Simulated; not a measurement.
The system is Bi2Te2Se.

```
CELL_PARAMETERS angstrom
2.16097 1.24764 10.58557
-2.16097 1.24764 10.58557
0.00000 -2.49527 10.58557
ATOMIC_POSITIONS crystal
Bi 0.39172 0.39172 0.39172
Bi 0.60828 0.60828 0.60828
Te 0.78040 0.78040 0.78040
Te 0.21960 0.21960 0.21960
Se 0.00000 0.00000 0.00000
```

The cell is a database's computed one.

Program: an electronic-structure code. Alike in all runs: potentials or basis all-electron LAPW, scalar-relativistic; no spin polarisation; cell as given; k mesh 7 × 7 × 7; smearing fermi-dirac 0.05 eV.

Q: Order these runs on this cell by their pressure, lowest first.
A. level r2SCAN; cutoff (eV) 190; basis error allowed 0.002 eV/atom
B. level BLYP; cutoff (eV) 190; basis error allowed 0.002 eV/atom
C. level PBEsol; cutoff (eV) 207; basis error allowed 0.001 eV/atom

A: C (-1.4 GPa), A (0.1 GPa), B (4.0 GPa).

Not every run made on this cell is shown here.

Time and hardware: 3 timed runs behind this (inputs of 5 atoms) took 12 to 50 s of wall time each, on 4 threads of various AMD EPYC and Arm Neoverse processors. The hosts were shared with other jobs. The program was a development build.
